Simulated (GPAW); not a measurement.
# TaSe2 (P-3m1) in GPAW: further runs, part 2 of 2

GPAW 26.7.0. Earlier steps stand in the parts before.

### Step 4. Relaxation of cell and atoms, revPBE+D4

Input file run.py:

```python
from ase import Atoms
from ase.calculators.mixing import SumCalculator
from ase.filters import FrechetCellFilter
from ase.io import write
from ase.optimize import BFGS
from dftd4.ase import DFTD4
from gpaw import GPAW, PW

atoms = Atoms(['Ta', 'Se', 'Se'],
              cell=[[3.5098476785, 0.0, 0.0],
                    [-1.7549238393, 3.039617253, 0.0],
                    [0.0, 0.0, 6.59959885]],
              scaled_positions=[[0.0, 0.0, 0.0],
                                [0.3333333333, 0.6666666667, 0.24660727],
                                [0.6666666667, 0.3333333333, 0.75339273]],
              pbc=True)

calc = GPAW(mode=PW(600),
            xc='revPBE',
            kpts={'size': (9, 9, 4), 'gamma': True},
            occupations={'name': 'fermi-dirac', 'width': 0.05},
            nbands=25,
            convergence={'density': 1e-05, 'forces': 0.0001},
            maxiter=150,
            txt='gpaw.txt')
atoms.calc = SumCalculator([calc, DFTD4(method='revpbe')])
opt = BFGS(FrechetCellFilter(atoms), trajectory='relax.traj', logfile='-')
done = opt.run(fmax=0.05, steps=60)
calc.write('gs.gpw')
write('result.traj', atoms)
print('Converged:', done)
print('Cell:', atoms.cell.cellpar().round(4))
print('Volume:', round(atoms.get_volume(), 4))
print(atoms.get_scaled_positions().round(5))
```

On the command line:

```sh
OMP_NUM_THREADS=1 python run.py
```

It converged, with:

```
Free energy                            : -20.0443 eV
Relaxed volume                         : 21.08 Å³/atom
Relaxed cell                           : a = 3.442 Å, b = 3.442 Å, c = 6.163 Å, α = 90.00°, β = 90.00°, γ = 120.00°
Space group after relaxing (to 0.05 Å) : P-3m1 (No. 164)
Energy gained by relaxing              : 31.1 meV/atom
Ionic steps                            : 12
Pressure after relaxing                : 0.0 GPa
Largest force after relaxing           : 0.004 eV/Å
Band gap on the k mesh                 : none (metal or under the smearing width)
Dispersion energy per atom             : -0.645 eV
```

Forces on the atoms (eV/Å):
```
Ta   0.000  0.000  0.000
Se   0.000  0.000  0.004
Se   0.000  0.000 -0.004
```

The path:
| step | energy change (eV) | largest force (eV/Å) | pressure (GPa) | volume (Å³) |
| --- | --- | --- | --- | --- |
| 1 | 0.0000 | 0.4137 | -1.00 | 70.41 |
| 2 | -0.0063 | 0.3521 | -1.20 | 70.26 |
| 3 | -0.0411 | 0.1112 | -2.43 | 68.42 |
| 4 | -0.0490 | 0.1465 | -2.14 | 67.55 |
| 5 | -0.0609 | 0.0643 | -0.59 | 65.62 |
| 6 | -0.0643 | 0.0557 | 0.15 | 65.24 |
| 7 | -0.0677 | 0.1754 | 0.77 | 64.94 |
| 8 | -0.0726 | 0.2687 | 1.27 | 64.50 |
| 9 | -0.0824 | 0.3281 | 1.67 | 63.63 |
| 10 | -0.0896 | 0.2356 | 1.21 | 63.15 |
| 11 | -0.0927 | 0.0862 | 0.38 | 63.20 |
| 12 | -0.0933 | 0.0043 | 0.00 | 63.25 |

Final structure:
```xyz
3
Lattice="3.4424 0.0000 0.0000 -1.7212 2.9812 0.0000 0.0000 0.0000 6.1626" Properties=species:S:1:pos:R:3 pbc="T T T"
Ta    0.0000    0.0000    0.0000
Se    0.0000    1.9875    1.6751
Se    1.7212    0.9937    4.4875
```

Levels at points of the mesh, in eV from the Fermi level:
```
           k point  band 9  band 10  band 11  band 12  band 13  band 14  band 15  band 16  band 17  band 18
(0.00, 0.00, 0.00)   -3.03    -0.80    -0.34     0.08     0.08     0.27     0.27     3.62     3.62     4.77
(0.00, 0.00, 0.50)   -2.96    -2.96    -0.19    -0.19     0.24     0.24     0.77     4.17     4.17     5.69
```

Caveat: the real-space grid changes only in steps as the cell moves. Spin-orbit coupling is left out, which matters for the levels of Ta.

### Step 5. Relaxation of cell and atoms, BLYP+D3(BJ)

Input file run.py:

```python
from ase.calculators.mixing import SumCalculator
from ase.filters import FrechetCellFilter
from ase.io import read, write
from ase.optimize import FIRE
from dftd3.ase import DFTD3
from gpaw import GPAW, PW, setup_paths

setup_paths.insert(0, '.')

atoms = read('POSCAR')

calc = GPAW(mode=PW(600),
            xc='BLYP',
            kpts={'size': (9, 9, 4), 'gamma': True},
            occupations={'name': 'fermi-dirac', 'width': 0.05},
            nbands=25,
            convergence={'density': 1e-05, 'forces': 0.0001},
            eigensolver='davidson',
            maxiter=150,
            txt='gpaw.txt')
atoms.calc = SumCalculator([calc, DFTD3(method='blyp', damping='d3bj')])
opt = FIRE(FrechetCellFilter(atoms), trajectory='relax.traj', logfile='-')
done = opt.run(fmax=0.05, steps=40)
calc.write('gs.gpw')
write('result.traj', atoms)
print('Converged:', done)
print('Cell:', atoms.cell.cellpar().round(4))
print('Volume:', round(atoms.get_volume(), 4))
print(atoms.get_scaled_positions().round(5))
```

Input file POSCAR:

```
TaSe2
1.0
    3.5098476785      0.0000000000      0.0000000000
   -1.7549238393      3.0396172530      0.0000000000
    0.0000000000      0.0000000000      6.5995988500
Ta Se
1 2
Direct
    0.0000000000      0.0000000000      0.0000000000
    0.3333333333      0.6666666667      0.2466072700
    0.6666666667      0.3333333333      0.7533927300
```

Potentials or basis: PAW data sets generated in the run's folder for this functional, pw.

On the command line:

```sh
gpaw-setup -f BLYP Se Ta
OMP_NUM_THREADS=1 python run.py
```

gpaw.txt:

```text
__  _  _
 | _ |_)|_||  |
 |__||  | ||/\| - 26.7.0

Input parameters:
  mode=PW(ecut=600.0),
  convergence={'density': 1e-05, 'forces': 0.0001},
  eigensolver=Davidson(niter=2),
  kpts=MonkhorstPack(size=(9, 9, 4), gamma=True),
  maxiter=150,
  nbands=25,
  occupations=Occupations(name='fermi-dirac', width=0.05),
  xc=XC(name='BLYP')

Diagonalizing LCAO Hamiltonian
Converting LCAO to pw mode

            Se

         Se

       Ta

Atoms  # Å, Bohr magnetons
|   | symbol |         x |        y |        z |    initial magnetic moments |
|---|--------|-----------|----------|----------|-----------------------------|
| 0 |     Ta |  0.000000 | 0.000000 | 0.000000 | ( 0.0000,  0.0000,  0.0000) |
| 1 |     Se | -0.000000 | 2.026412 | 1.627509 | ( 0.0000,  0.0000,  0.0000) |
| 2 |     Se |  1.754924 | 1.013206 | 4.972090 | ( 0.0000,  0.0000,  0.0000) |

Unit cell  # Å
| periodic |         x |        y |        z |  lengths |     angles |
|----------|-----------|----------|----------|----------|------------|
|      yes |  3.509848 | 0.000000 | 0.000000 | 3.509848 |  90.000000 |
|      yes | -1.754924 | 3.039617 | 0.000000 | 3.509848 |  90.000000 |
|      yes |  0.000000 | 0.000000 | 6.599599 | 6.599599 | 120.000000 |

Number of symmetries: 12
Symmetry operations  # r_c * U_cc + t_c -> r_c
|    | kind |            matrix            |
|----|------|------------------------------|
|  0 |  σ   |  1, 1, 0,  0,-1, 0,  0, 0, 1 |
|  1 |  S6  |  1, 1, 0, -1, 0, 0,  0, 0,-1 |
|  2 |  E   |  1, 0, 0,  0, 1, 0,  0, 0, 1 |
|  3 |  C2  |  1, 0, 0, -1,-1, 0,  0, 0,-1 |
|  4 |  C2  |  0, 1, 0,  1, 0, 0,  0, 0,-1 |
|  5 |  C3  |  0, 1, 0, -1,-1, 0,  0, 0, 1 |
|  6 |  S6  |  0,-1, 0,  1, 1, 0,  0, 0,-1 |
|  7 |  σ   |  0,-1, 0, -1, 0, 0,  0, 0, 1 |
|  8 |  σ   | -1, 0, 0,  1, 1, 0,  0, 0, 1 |
|  9 |  i   | -1, 0, 0,  0,-1, 0,  0, 0,-1 |
| 10 |  C3  | -1,-1, 0,  1, 0, 0,  0, 0, 1 |
| 11 |  C2  | -1,-1, 0,  0, 1, 0,  0, 0,-1 |
[... 123 lines left out ...]
xc functional:
  name: BLYP with 2 nearest neighbor stencil

convergence criteria:
- Maximum integral of absolute [dens]ity change: 1e-05 electrons / valence electron
- Maximum change in the atomic [forces] across last 2 cycles: 0.0001 eV/Ang OR
Maximum error relative to the maximum force is below inf
- Maximum [total energy] change in last 3 cyles: 0.0005 eV / valence electron
- Maximum integral of absolute [eigenst]ate change: 4e-08 eV^2 / valence electron
maximum number of iterations: 150

SCF iterations
|iter     | |      energy | eigst |  dens |force |
|---------|-|-------------|-------|-------|------|
|iter:   1| |  -17.006194 | -0.09 |       |      |
|iter:   2| |  -16.926461 | -1.63 | -1.14 |      |
|iter:   3| |  -16.701223 | -1.77 | -1.18 |      |
|iter:   4| |  -16.682239 | -2.58 | -1.60 |      |
|iter:   5| |  -16.680429 | -3.30 | -1.91 |      |
|iter:   6| |  -16.678062c| -3.81 | -2.08 |      |
|iter:   7| |  -16.678120c| -4.94 | -3.03 |      |
|iter:   8| |  -16.678127c| -6.09 | -3.63 |      |
|iter:   9| |  -16.678127c| -7.04 | -4.26 |      |
|iter:  10| |  -16.678127c| -7.87c| -4.94 |      |
|iter:  11| |  -16.678127c| -8.55c| -5.55c|      |
|iter:  12| |  -16.678127c| -9.18c| -6.39c|-5.10c|

Converged in 12 steps
Energy contributions relative to reference atoms: (reference = -556428.070399)

Energy contributions:
  Kinetic:          35.867111
  Coulomb:         -35.658008
  Zero:             -0.239304
  External:          0.000000
  Xc:              -16.639031
  Entropy:          -0.017789
  Spinorbit:         0.000000
  ----------------------------
  Free energy:     -16.687022
  Extrapolated:    -16.678127
[... 217 lines left out ...]
SCF iterations
|iter     | |      energy | eigst |  dens |force |
|---------|-|-------------|-------|-------|------|
|iter:   1| |  -16.719590 |       |       |      |
|iter:   2| |  -16.701970 | -4.28 | -1.82 |      |
|iter:   3| |  -16.681561 | -3.67 | -1.96 |      |
|iter:   4| |  -16.680765 | -4.53 | -2.52 |      |
|iter:   5| |  -16.680537c| -4.79 | -2.86 |      |
|iter:   6| |  -16.680534c| -6.38 | -3.38 |      |
|iter:   7| |  -16.680535c| -6.82 | -3.73 |      |
|iter:   8| |  -16.680535c| -7.78c| -4.48 |      |
|iter:   9| |  -16.680535c| -8.76c| -5.24c|      |
|iter:  10| |  -16.680535c| -9.70c| -5.90c|-3.62 |
|iter:  11| |  -16.680535c|-10.56c| -6.62c|-4.21c|

Converged in 11 steps
Energy contributions relative to reference atoms: (reference = -556428.070399)

Energy contributions:
  Kinetic:          35.353430
  Coulomb:         -35.213580
  Zero:             -0.239372
  External:          0.000000
  Xc:              -16.572222
  Entropy:          -0.017581
  Spinorbit:         0.000000
  ----------------------------
  Free energy:     -16.689325
  Extrapolated:    -16.680535

dipole moment: (-6.305530, -10.921498, -23.705035)  # |e|*Ang
[... 36 lines left out ...]
Forces  # eV/Ang
|        x |        y |        z |
|----------|----------|----------|
| -0.00000 |  0.00000 |  0.00000 |  # Ta   0
| -0.00000 |  0.00000 |  0.46535 |  # Se   1
|  0.00000 | -0.00000 | -0.46535 |  # Se   2

Interpolating wave functions to new cell

            Se

         Se

       Ta

Atoms  # Å, Bohr magnetons
|   | symbol |         x |         y |         z |    initial magnetic moments |
|---|--------|-----------|-----------|-----------|-----------------------------|
| 0 |     Ta |  0.000000 | -0.000000 | -0.000000 | ( 0.0000,  0.0000,  0.0000) |
| 1 |     Se | -0.000000 |  2.024526 |  1.639558 | ( 0.0000,  0.0000,  0.0000) |
| 2 |     Se |  1.753291 |  1.012263 |  4.946742 | ( 0.0000,  0.0000,  0.0000) |

Unit cell  # Å
| periodic |         x |        y |         z |  lengths |     angles |
|----------|-----------|----------|-----------|----------|------------|
|      yes |  3.506581 | 0.000000 | -0.000000 | 3.506581 |  90.000000 |
|      yes | -1.753291 | 3.036788 |  0.000000 | 3.506581 |  90.000000 |
|      yes | -0.000000 | 0.000000 |  6.586299 | 6.586299 | 120.000000 |

Number of symmetries: 12
Symmetry operations  # r_c * U_cc + t_c -> r_c
|    | kind |            matrix            |
|----|------|------------------------------|
|  0 |  σ   |  1, 1, 0,  0,-1, 0,  0, 0, 1 |
|  1 |  S6  |  1, 1, 0, -1, 0, 0,  0, 0,-1 |
|  2 |  E   |  1, 0, 0,  0, 1, 0,  0, 0, 1 |
|  3 |  C2  |  1, 0, 0, -1,-1, 0,  0, 0,-1 |
|  4 |  C2  |  0, 1, 0,  1, 0, 0,  0, 0,-1 |
|  5 |  C3  |  0, 1, 0, -1,-1, 0,  0, 0, 1 |
|  6 |  S6  |  0,-1, 0,  1, 1, 0,  0, 0,-1 |
|  7 |  σ   |  0,-1, 0, -1, 0, 0,  0, 0, 1 |
|  8 |  σ   | -1, 0, 0,  1, 1, 0,  0, 0, 1 |
|  9 |  i   | -1, 0, 0,  0,-1, 0,  0, 0,-1 |
| 10 |  C3  | -1,-1, 0,  1, 0, 0,  0, 0, 1 |
| 11 |  C2  | -1,-1, 0,  0, 1, 0,  0, 0,-1 |
[... 134 lines left out ...]
SCF iterations
|iter     | |      energy | eigst |  dens |force |
|---------|-|-------------|-------|-------|------|
|iter:   1| |  -16.822087 |       |       |      |
|iter:   2| |  -16.759012 | -3.72 | -1.54 |      |
|iter:   3| |  -16.686433 | -3.12 | -1.68 |      |
|iter:   4| |  -16.683477 | -3.97 | -2.24 |      |
|iter:   5| |  -16.682640c| -4.23 | -2.59 |      |
|iter:   6| |  -16.682633c| -5.80 | -3.11 |      |
|iter:   7| |  -16.682634c| -6.24 | -3.47 |      |
|iter:   8| |  -16.682635c| -7.19 | -4.19 |      |
|iter:   9| |  -16.682635c| -8.20c| -4.97 |      |
|iter:  10| |  -16.682635c| -9.13c| -5.60c|      |
|iter:  11| |  -16.682635c| -9.98c| -6.37c|-3.99 |
|iter:  12| |  -16.682635c|-10.78c| -6.83c|-4.89c|

Converged in 12 steps
Energy contributions relative to reference atoms: (reference = -556428.070399)

Energy contributions:
  Kinetic:          34.516388
  Coulomb:         -34.485810
  Zero:             -0.239529
  External:          0.000000
  Xc:              -16.465085
  Entropy:          -0.017197
  Spinorbit:         0.000000
  ----------------------------
  Free energy:     -16.691234
  Extrapolated:    -16.682635

dipole moment: (-6.301570, -10.914639, -23.672073)  # |e|*Ang
[... 2425 lines left out ...]
convergence criteria:
- Maximum integral of absolute [dens]ity change: 1e-05 electrons / valence electron
- Maximum change in the atomic [forces] across last 2 cycles: 0.0001 eV/Ang OR
Maximum error relative to the maximum force is below inf
- Maximum [total energy] change in last 3 cyles: 0.0005 eV / valence electron
- Maximum integral of absolute [eigenst]ate change: 4e-08 eV^2 / valence electron
maximum number of iterations: 150

SCF iterations
|iter     | |      energy | eigst |  dens |force |
|---------|-|-------------|-------|-------|------|
|iter:   1| |  -16.407278 |       |       |      |
|iter:   2| |  -16.407042 | -6.04 | -2.72 |      |
|iter:   3| |  -16.406811c| -5.62 | -2.87 |      |
|iter:   4| |  -16.406795c| -6.35 | -3.40 |      |
|iter:   5| |  -16.406790c| -6.55 | -3.69 |      |
|iter:   6| |  -16.406790c| -8.19c| -4.23 |      |
|iter:   7| |  -16.406789c| -8.58c| -4.58 |      |
|iter:   8| |  -16.406789c| -9.42c| -5.29c|      |
|iter:   9| |  -16.406789c|-10.57c| -6.04c|-3.71 |
|iter:  10| |  -16.406789c|-11.56c| -6.62c|-4.80c|

Converged in 10 steps
Energy contributions relative to reference atoms: (reference = -556428.070399)

Energy contributions:
  Kinetic:          39.352129
  Coulomb:         -38.054380
  Zero:             -0.244859
  External:          0.000000
  Xc:              -17.453603
  Entropy:          -0.012152
  Spinorbit:         0.000000
  ----------------------------
  Free energy:     -16.412866
  Extrapolated:    -16.406789

dipole moment: (-6.207400, -10.751533, -21.499733)  # |e|*Ang
[... 1499 lines left out ...]
Stress tensor  # eV/Ang^3
|         x |         y |         z |
|-----------|-----------|-----------|
| -0.055550 |  0.000000 | -0.000000 |
|  0.000000 | -0.055550 |  0.000000 |
| -0.000000 |  0.000000 | -0.059078 |

Forces  # eV/Ang
|        x |        y |        z |
|----------|----------|----------|
| -0.00000 |  0.00000 |  0.00000 |  # Ta   0
|  0.00000 | -0.00000 | -0.02742 |  # Se   1
| -0.00000 |  0.00000 |  0.02742 |  # Se   2

# Writing to gs.gpw (mode='')
```

What came out:

| Quantity | Value |
| --- | --- |
| Free energy | -19.7147 eV |
| Relaxed volume | 20.79 Å³/atom |
| Relaxed cell | a = 3.470 Å, b = 3.470 Å, c = 5.980 Å, α = 90.00°, β = 90.00°, γ = 120.00° |
| Space group after relaxing (to 0.05 Å) | P-3m1 (No. 164) |
| Energy gained by relaxing | 53.7 meV/atom |
| Ionic steps | 19 |
| Pressure after relaxing | 0.4 GPa |
| Band gap on the k mesh | none (metal or under the smearing width) |
| Dispersion energy per atom | -1.091 eV |

Step by step:
| step | energy change (eV) | largest force (eV/Å) | pressure (GPa) | volume (Å³) |
| --- | --- | --- | --- | --- |
| 1 | 0.0000 | 0.5314 | -0.79 | 70.41 |
| 2 | -0.0060 | 0.4755 | -1.03 | 70.33 |
| 3 | -0.0164 | 0.3790 | -1.42 | 70.14 |
| 4 | -0.0297 | 0.2701 | -1.82 | 69.79 |
| 5 | -0.0447 | 0.1814 | -2.04 | 69.23 |
| 6 | -0.0627 | 0.1362 | -1.98 | 68.44 |
| 7 | -0.0828 | 0.1399 | -1.57 | 67.45 |
| 8 | -0.1028 | 0.1771 | -0.90 | 66.32 |
| 9 | -0.1226 | 0.2155 | -0.08 | 65.04 |
| 10 | -0.1408 | 0.1910 | 0.54 | 63.77 |
| 11 | -0.1546 | 0.0559 | 0.62 | 62.70 |
| 12 | -0.1578 | 0.1552 | 0.27 | 61.90 |
| 13 | -0.1580 | 0.1452 | 0.29 | 61.91 |
| 14 | -0.1585 | 0.1263 | 0.34 | 61.93 |
| 15 | -0.1592 | 0.1007 | 0.40 | 61.97 |
| 16 | -0.1598 | 0.0714 | 0.45 | 62.03 |
| 17 | -0.1604 | 0.0424 | 0.48 | 62.12 |
| 18 | -0.1609 | 0.0179 | 0.45 | 62.23 |
| 19 | -0.1612 | 0.0012 | 0.37 | 62.37 |

Final structure:
```xyz
3
Lattice="3.4703 0.0000 0.0000 -1.7351 3.0054 0.0000 0.0000 0.0000 5.9799" Properties=species:S:1:pos:R:3 pbc="T T T"
Ta    0.0000    0.0000    0.0000
Se    0.0000    2.0036    1.6548
Se    1.7351    1.0018    4.3252
```

Caveat: the real-space grid changes only in steps as the cell moves. The run has no spin-orbit coupling, so splittings on Ta are missing.

### Step 6. Summary

| task | level | potentials or basis | cell | smearing | optimizer | fmax | max steps | convergence | eigensolver | gap on the mesh (eV) | pressure (GPa) | relaxed volume (Å³/atom) |
| --- | --- | --- | --- | --- | --- | --- | --- | --- | --- | --- | --- | --- |
| single point | PBEsol | PAW data sets generated in the run's folder for this functional, pw | as given | gaussian 0.05 eV | - | - | - | - | - | none | -2.5 | - |
| relaxation of cell and atoms | revPBE | the program's PAW data sets (release 1.2.1) made for this functional, pw | relaxed | fermi-dirac 0.05 eV | BFGS | 0.01 eV/Å | 60 | density=1e-05 forces=0.0001 | - | none | 0.0 | 32.07 |
| relaxation of cell and atoms | revPBE+D4 | the program's PAW data sets (release 1.2.1) made for this functional, pw | relaxed | fermi-dirac 0.05 eV | BFGS | 0.05 eV/Å | 60 | density=1e-05 forces=0.0001 | - | none | 0.0 | 21.08 |
| relaxation of cell and atoms | BLYP+D3(BJ) | PAW data sets generated in the run's folder for this functional, pw | relaxed | fermi-dirac 0.05 eV | FIRE | 0.05 eV/Å | 40 | density=1e-05 forces=0.0001 | davidson | none | 0.4 | 20.79 |

Alike in all rows: no spin polarisation; k mesh 9 × 9 × 4; cutoff (eV) 600.

Caveats: the real-space grid changes only in steps as the cell moves (some runs); this functional lacks dispersion, which binds the layers, so the pressure and a relaxed spacing across them are unreliable (some runs); the volume moved by over 15 % at a fixed basis, so the end points are rough (some runs); this functional lacks dispersion, which binds the layers, so the pressure and a relaxed spacing across them are unreliable, and here the layers came unbound (some runs).

Total energies depend on the potentials used, so only differences within one code and one set of settings carry meaning.
